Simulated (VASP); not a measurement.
# Cr (Im-3m) in VASP: further runs, part 2 of 2

VASP 6.6.1. Earlier steps stand in the parts before.

## (3) Single point, PBE, collinear spin, ferromagnetic start

This run uses another cell than the first one, of the same volume but with other edges.

INCAR reads:

```
ALGO     = Normal         # electronic algorithm
EDIFF    = 1E-6           # SCF threshold, eV
ENCUT    = 520            # plane-wave cutoff, eV
GGA      = PE             # functional
ISIF     = 2              # what is computed and relaxed
ISMEAR   = 0              # smearing method
ISPIN    = 2              # spin polarisation
LASPH    = True           # aspherical terms in the spheres
LCHARG   = False          # write CHGCAR
LMAXMIX  = 4              # l up to which the mixer works
LORBIT   = 11             # projections on sites
LREAL    = False          # projectors in reciprocal space
LWAVE    = False          # write WAVECAR
MAGMOM   = 3              # initial moments
NELM     = 150            # most SCF steps
PREC     = Accurate       # precision mode
SIGMA    = 0.1            # smearing width, eV
```

KPOINTS reads:

```
k-points
0
Gamma
  12 12 12
```

POSCAR reads:

```
Cr
1.0
   -1.4844496776      1.4844496776      1.4844496776
    1.4844496776     -1.4844496776      1.4844496776
    1.4844496776      1.4844496776     -1.4844496776
Cr
1
Direct
    0.0000000000      0.0000000000      0.0000000000
```

Potentials or basis: VASP PAW PBE potentials, release 54 (Cr_pv).

The run is started by

```bash
cat potpaw_PBE.54/Cr_pv/POTCAR > POTCAR
mpirun -np 1 vasp_std > vasp.out
```

OUTCAR:

```text
EDIFF = 1E-6
   ENCUT = 520
   GGA = PE
   ISIF = 2
   ISMEAR = 0
   ISPIN = 2
   LASPH = True
   LORBIT = 11
   LREAL = False
   NELM = 150
   PREC = Accurate

 ion  position               nearest neighbor table
   1  0.000  0.000  0.000-

  LATTYP: Found a body centered cubic cell.
 ALAT       =     2.9688993552

  Lattice vectors:

 A1 = (  -1.4844496776,   1.4844496776,   1.4844496776)
 A2 = (   1.4844496776,  -1.4844496776,   1.4844496776)
 A3 = (   1.4844496776,   1.4844496776,  -1.4844496776)

Analysis of symmetry for initial positions (statically):
=====================================================================
 Subroutine PRICEL returns:
 Original cell was already a primitive cell.

 Routine SETGRP: Setting up the symmetry group for a
 body centered cubic supercell.

 Subroutine GETGRP returns: Found 48 space group operations
 (whereof 48 operations were pure point group operations)
 out of a pool of 48 trial point group operations.

The static configuration has the point symmetry O_h .

Analysis of symmetry for dynamics (positions and initial velocities):
=====================================================================
 Subroutine PRICEL returns:
 Original cell was already a primitive cell.

 Routine SETGRP: Setting up the symmetry group for a
 body centered cubic supercell.

 Subroutine GETGRP returns: Found 48 space group operations
 (whereof 48 operations were pure point group operations)
 out of a pool of 48 trial point group operations.

The dynamic configuration has the point symmetry O_h .

Analysis of structural, dynamic, and magnetic symmetry:
=====================================================================
 Subroutine PRICEL returns:
 Original cell was already a primitive cell.

 Routine SETGRP: Setting up the symmetry group for a
 body centered cubic supercell.

 Subroutine GETGRP returns: Found 48 space group operations
 (whereof 48 operations were pure point group operations)
 out of a pool of 48 trial point group operations.

The overall configuration has the point symmetry O_h .

 Subroutine INISYM returns: Found 48 space group operations
 (whereof 48 operations are pure point group operations),
 and found     1 'primitive' translations

----------------------------------------------------------------------------------------

                                     Primitive cell

  volume of cell :      13.0845

  direct lattice vectors                    reciprocal lattice vectors
    -1.484449678  1.484449678  1.484449678     0.000000000  0.336825160  0.336825160
     1.484449678 -1.484449678  1.484449678     0.336825160  0.000000000  0.336825160
     1.484449678  1.484449678 -1.484449678     0.336825160  0.336825160  0.000000000

  length of vectors
     2.571142263  2.571142263  2.571142263     0.476342709  0.476342709  0.476342709

  position of ions in fractional coordinates (direct lattice)
     0.000000000  0.000000000  0.000000000

  ion indices of the primitive-cell ions
   primitive index   ion index
                 1           1

----------------------------------------------------------------------------------------

 KPOINTS: k-points

Automatic generation of k-mesh.
 Grid dimensions read from file:
 generate k-points for:   12   12   12

 Generating k-lattice:

  Cartesian coordinates                     Fractional coordinates (reciprocal lattice)
     0.000000000  0.028068763  0.028068763     0.083333333  0.000000000  0.000000000
[... 103 lines left out ...]
   IMIX   =      4    mixing-type and parameters
     AMIX     =   0.40;   BMIX     =  1.00
     AMIX_MAG =   1.60;   BMIX_MAG =  1.00
  volume/ion in A,a.u.               =      13.08        88.30
  Fermi-wavevector in a.u.,A,eV,Ry     =   1.590559  3.005721 34.421077  2.529878
  Thomas-Fermi vector in A             =   2.689235
   LORBIT       =     11    0 simple, 1 ext, 2 COOP (PROOUT), +10 PAW based schemes
   GGA     = PE    functional components
   LHFCALC =     F    Hartree Fock is set to
   AEXX    =    0.0000 exact exchange contribution
   IVDW    =     0    specifies the selected vdW correction
   LEPSILON=     F    determine dielectric tensor
   LRPA    =     F    only Hartree local field effects (RPA)
 spin polarized calculation
 Gauss-broadening in eV      SIGMA  =   0.10
  energy-cutoff  :      520.00
  volume of cell :       13.08
 maximum number of plane-waves:       370
   NGX =  9   NGY =  9   NGZ =  9

 number of electron      12.0000008 magnetization      -0.0001805

 number of electron      12.0000008 magnetization       0.0000223

 Free energy of the ion-electron system (eV)
  ---------------------------------------------------
  ext. energy  EPLUGINS =         0.00000000
  ---------------------------------------------------
  free energy    TOTEN  =        -9.38355176 eV

  energy without entropy =       -9.38022294  energy(sigma->0) =       -9.38188735

 E-fermi :   9.2533     XC(G=0): -12.9630

 val. band max:        9.2026050320   @ k =  -0.2500   0.3333   0.1667
 cond. band min:       9.2875497452   @ k =   0.4167   0.0833   0.0000
 fundamental gap:      0.0849447131
 Fermi energy:         9.2533498971

 spin component 1

 k-point     1 :       0.0000    0.0000    0.0000
  band No.  band energies     occupation
      1     -33.5683      1.00000
      2     -33.5683      1.00000
      3     -33.5683      1.00000
      4       1.9047      1.00000
      5       8.5345      1.00000
      6       8.5345      1.00000
      7       8.5345      1.00000
      8      10.2826      0.00000
      9      10.2826      0.00000
     10      16.3646      0.00000
     11      30.6093      0.00000
     12      30.6093      0.00000
[... 573 lines left out ...]
      1     -34.1353      1.00000
      2     -33.8117      1.00000
      3     -33.6328      1.00000
      4       5.9363      1.00000
      5       7.6148      1.00000
      6       8.2842      1.00000
      7       9.9212      0.00000
      8      11.2463      0.00000
      9      12.9335      0.00000
     10      16.3556      0.00000
     11      18.2207      0.00000
     12      23.9785      0.00000

 [... further k-points ...]

 spin component 2

 k-point     1 :       0.0000    0.0000    0.0000
  band No.  band energies     occupation
      1     -33.5683      1.00000
      2     -33.5683      1.00000
      3     -33.5683      1.00000
      4       1.9047      1.00000
      5       8.5345      1.00000
      6       8.5345      1.00000
      7       8.5345      1.00000
      8      10.2826      0.00000
      9      10.2826      0.00000
     10      16.3646      0.00000
     11      30.6093      0.00000
     12      30.6093      0.00000
[... 573 lines left out ...]
      1     -34.1353      1.00000
      2     -33.8117      1.00000
      3     -33.6327      1.00000
      4       5.9363      1.00000
      5       7.6148      1.00000
      6       8.2842      1.00000
      7       9.9213      0.00000
      8      11.2464      0.00000
      9      12.9335      0.00000
     10      16.3556      0.00000
     11      18.2208      0.00000
     12      23.9785      0.00000

 [... further k-points ...]

------------------------ aborting loop because EDIFF is reached ----------------------------------------

 total charge

# of ion       s       p       d       tot
------------------------------------------
    1        0.396   6.328   4.091  10.815

 magnetization (x)

# of ion       s       p       d       tot
------------------------------------------
    1       -0.000   0.000   0.000   0.000

  FORCE on cell =-STRESS in cart. coord.  units (eV):
  Direction    XX          YY          ZZ          XY          YZ          ZX
  --------------------------------------------------------------------------------------
  -------------------------------------------------------------------------------------
  Total       -2.0492480     -2.0492480     -2.0492480      0.0000000     -0.0000000      0.0000000
  in kB     -250.9277346   -250.9277346   -250.9277346      0.0000000     -0.0000000      0.0000000
  external PRESSURE =    -250.9277346 kB  Pullay stress =       0.0000000 kB

 VOLUME and BASIS-vectors are now :
 -----------------------------------------------------------------------------
  energy-cutoff  :      520.00
  volume of cell :       13.08
      direct lattice vectors                 reciprocal lattice vectors
    -1.484449678  1.484449678  1.484449678     0.000000000  0.336825160  0.336825160
     1.484449678 -1.484449678  1.484449678     0.336825160  0.000000000  0.336825160
     1.484449678  1.484449678 -1.484449678     0.336825160  0.336825160  0.000000000

 POSITION                                       TOTAL-FORCE (eV/Angst)
 -----------------------------------------------------------------------------------
      0.00000      0.00000      0.00000         0.000000     -0.000000      0.000000
 -----------------------------------------------------------------------------------
    total drift:                                0.000000     -0.000000      0.000000

  FREE ENERGIE OF THE ION-ELECTRON SYSTEM (eV)
  ---------------------------------------------------
  free  energy   TOTEN  =        -9.3835517640 eV

  energy  without entropy=       -9.3802229432  energy(sigma->0) =       -9.38188735

 total charge

# of ion       s       p       d       tot
------------------------------------------
    1        0.396   6.328   4.091  10.815

 magnetization (x)

# of ion       s       p       d       tot
------------------------------------------
    1       -0.000   0.000   0.000   0.000
```

Run time: 16 s. Hardware: 1 thread of Intel Xeon Platinum 8488C (Sapphire Rapids), shared host; peak memory 0.13 GiB.

What came out:

```yaml
Free_energy: -9.3836 eV
Pressure: -25.1 GPa
Band_gap_on_the_k_mesh: none (metal or under the smearing width)
Net_moment: 0.00 μB per cell
Valence_electrons_inside_the_program's_atomic_spheres: Cr 10.81
```

Levels at points of the mesh, in eV from the Fermi level:
Spin up:
```
           k point  band 3  band 4  band 5  band 6  band 7  band 8  band 9  band 10
(0.00, 0.00, 0.00)  -42.82   -7.35   -0.72   -0.72   -0.72    1.03    1.03     7.11
(0.50, 0.00, 0.00)  -42.82   -3.80   -2.01    0.90    1.01    1.30    2.42     7.10
(0.50, 0.50, 0.50)  -43.25   -3.55   -3.55    2.10    2.10    2.10    7.11     9.59
```
Spin down:
```
           k point  band 4  band 5  band 6  band 7  band 8  band 9
(0.00, 0.00, 0.00)   -7.35   -0.72   -0.72   -0.72    1.03    1.03
(0.50, 0.00, 0.00)   -3.80   -2.01    0.90    1.01    1.30    2.42
(0.50, 0.50, 0.50)   -3.55   -3.55    2.10    2.10    2.10    7.11
```

Caveat: the starting moments collapsed, and a magnetic state may lie lower; so large a pressure means that the cell lies far from this level's equilibrium, or that cutoff or potentials fall short.

## (4) Single point, PBE, collinear spin, ferromagnetic start

run.py reads:

```python
from ase.calculators.vasp import Vasp
from ase.dft.bandgap import bandgap
from ase.io import read

atoms = read('Cr.xyz')
atoms.set_initial_magnetic_moments([3.0])
calc = Vasp(
    directory='calc',
    xc='pbe',
    pp='PBE',
    setups='recommended',
    pp_version='54',
    prec='Accurate',
    encut=520,
    ediff=1e-06,
    ismear=0,
    sigma=0.1,
    lreal=False,
    lasph=True,
    nelm=100,
    algo='Normal',
    isif=2,
    lwave=False,
    lcharg=False,
    ispin=2,
    lorbit=11,
    lmaxmix=4,
    kpts=[12, 12, 12],
    gamma=True,
)
atoms.calc = calc

print('energy (eV):', atoms.get_potential_energy())
print('free energy (eV):', atoms.get_potential_energy(force_consistent=True))
print('forces (eV/A):')
print(atoms.get_forces())
print('stress (eV/A^3, Voigt):', atoms.get_stress())
print('Fermi level (eV):', calc.get_fermi_level())
print('moment (muB):', atoms.get_magnetic_moment())
print('site moments (muB):', atoms.get_magnetic_moments())
gap, top, bottom = bandgap(calc)
print('band gap (eV):', gap, 'from (spin, k, band)', top, 'to', bottom)
```

Cr.xyz reads:

```xyz
1
Lattice="-1.4844496776 1.4844496776 1.4844496776 1.4844496776 -1.4844496776 1.4844496776 1.4844496776 1.4844496776 -1.4844496776" Properties=species:S:1:pos:R:3 pbc="T T T"
Cr     0.0000000000      0.0000000000      0.0000000000
```

The run is started by

```bash
python run.py
```

It took 22 s on 1 thread of Intel Xeon Platinum 8488C (Sapphire Rapids), shared host; peak memory 0.14 GiB.

The run converged. Its results:

| Quantity | Value |
| --- | --- |
| Free energy | -9.3836 eV |
| Pressure | -25.1 GPa |
| Band gap on the k mesh | none (metal or under the smearing width) |
| Net moment | 0.00 μB per cell |
| Valence electrons inside the program's atomic spheres | Cr 10.81 |

Levels at points of the mesh, in eV from the Fermi level:
Spin up:
| k point | band 4 | band 5 | band 6 | band 7 | band 8 | band 9 |
| --- | --- | --- | --- | --- | --- | --- |
| (0.00, 0.00, 0.00) | -7.35 | -0.72 | -0.72 | -0.72 | 1.03 | 1.03 |
| (0.50, 0.00, 0.00) | -3.80 | -2.01 | 0.90 | 1.01 | 1.30 | 2.42 |
| (0.50, 0.50, 0.50) | -3.55 | -3.55 | 2.10 | 2.10 | 2.10 | 7.11 |
Spin down:
```tsv
k point	band 3	band 4	band 5	band 6	band 7	band 8	band 9	band 10
(0.00, 0.00, 0.00)	-42.82	-7.35	-0.72	-0.72	-0.72	1.03	1.03	7.11
(0.50, 0.00, 0.00)	-42.82	-3.80	-2.01	0.90	1.01	1.30	2.42	7.10
(0.50, 0.50, 0.50)	-43.25	-3.55	-3.55	2.10	2.10	2.10	7.11	9.59
```

Caveat: the starting moments collapsed, and a magnetic state may lie lower; so large a pressure means that the cell lies far from this level's equilibrium, or that cutoff or potentials fall short.

## (5) Single point, LDA, collinear spin, ferromagnetic start

This run uses another cell than the first one, of the same volume but with other edges.

INCAR reads:

```
SYSTEM = Cr
  ALGO = Fast
  EDIFF = 1E-6
  ENCUT = 520
  GGA = CA
  ISIF = 2
  ISMEAR = 0
  ISPIN = 2
  LASPH = .True.
  LCHARG = .False.
  LMAXMIX = 4
  LORBIT = 11
  LREAL = .False.
  LWAVE = .False.
  MAGMOM = 3
  NELM = 100
  PREC = Accurate
  SIGMA = 0.02
```

KPOINTS reads:

```
k-points
0
Gamma
  12 12 12
  0 0 0
```

POSCAR reads:

```
Cr
2.5711
   -0.577359759480      0.577359759480      0.577359759480
    0.577359759480     -0.577359759480      0.577359759480
    0.577359759480      0.577359759480     -0.577359759480
Cr
1
Direct
    0.0000000000      0.0000000000      0.0000000000
```

Potentials or basis: VASP PAW LDA potentials, release 54 (Cr_pv).

The run is started by

```bash
cat potpaw_LDA.54/Cr_pv/POTCAR > POTCAR
mpirun -np 1 vasp_std > vasp.out
```

Run time: 12 s. Hardware: 1 thread of Intel Xeon 6975P-C (Granite Rapids), shared host; peak memory 0.12 GiB.

The run converged. Its results:

```
Free energy                                           : -10.3177 eV
Pressure                                              : -38.2 GPa
Band gap on the k mesh                                : none (metal or under the smearing width)
Net moment                                            : 0.00 μB per cell
Valence electrons inside the program's atomic spheres : Cr 10.83
```

Levels at points of the mesh, in eV from the Fermi level:
Spin up:
| k point | band 2 | band 3 | band 4 | band 5 | band 6 | band 7 | band 8 | band 9 | band 10 | band 11 |
| --- | --- | --- | --- | --- | --- | --- | --- | --- | --- | --- |
| (0.00, 0.00, 0.00) | -42.48 | -42.48 | -7.34 | -0.77 | -0.77 | -0.77 | 0.91 | 0.91 | 5.29 | 21.36 |
| (0.50, 0.00, 0.00) | -42.68 | -42.48 | -3.86 | -2.07 | 0.91 | 0.93 | 1.18 | 2.40 | 5.29 | 8.54 |
| (0.50, 0.50, 0.50) | -42.92 | -42.92 | -3.65 | -3.65 | 2.08 | 2.08 | 2.08 | 5.29 | 9.54 | 9.54 |
Spin down:
| k point | band 4 | band 5 | band 6 | band 7 | band 8 | band 9 |
| --- | --- | --- | --- | --- | --- | --- |
| (0.00, 0.00, 0.00) | -7.34 | -0.77 | -0.77 | -0.77 | 0.91 | 0.91 |
| (0.50, 0.00, 0.00) | -3.86 | -2.07 | 0.91 | 0.93 | 1.18 | 2.40 |
| (0.50, 0.50, 0.50) | -3.65 | -3.65 | 2.08 | 2.08 | 2.08 | 5.29 |

Caveat: the starting moments collapsed, and a magnetic state may lie lower; the pressure on the cell as given is tens of GPa.
